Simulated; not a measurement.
The system is W.

```
W
1.0
    -1.58234    1.58234    1.58234
     1.58234   -1.58234    1.58234
     1.58234    1.58234   -1.58234
W
1
Direct
  0.00000 0.00000 0.00000
```

Base run:

| Property | Result |
| --- | --- |
| Program | unnamed code |
| Functional | PBEsol |
| Potentials or basis | built-in PAW |
| Cutoff | 420 eV (not typed: the program's choice for these potentials) |
| k mesh | 12 × 12 × 12 |
| Occupations | fermi-dirac, width 0.05 eV |
| Spin | spin-orbit coupling, no magnetisation |

Its results: band gap on the k mesh none (metal or under the smearing width); pressure -2.4 GPa.

Question: The run is repeated on the same cell with these changes: spin from spin-orbit coupling, no magnetisation to no spin polarisation; potential files from those of the base run to others of the same set. What comes out?

Answer: Band gap on the k mesh none (metal or under the smearing width); pressure -3.0 GPa.

Caveats: the PAW data sets come from PBE, with cores solved anew for the run's functional, which leaves a small shift of forces and pressure; spin-orbit coupling is left out, which moves the levels of the heavy elements (some runs).

Wall time of the runs: PBEsol band structure, 1.2 s; PBEsol band structure with spin-orbit coupling, 4.4 s. They ran on 2 threads of Intel Xeon Platinum 8375C (Ice Lake). Each time covers all that its run computed. The hosts were shared with other jobs. The program was a development build.
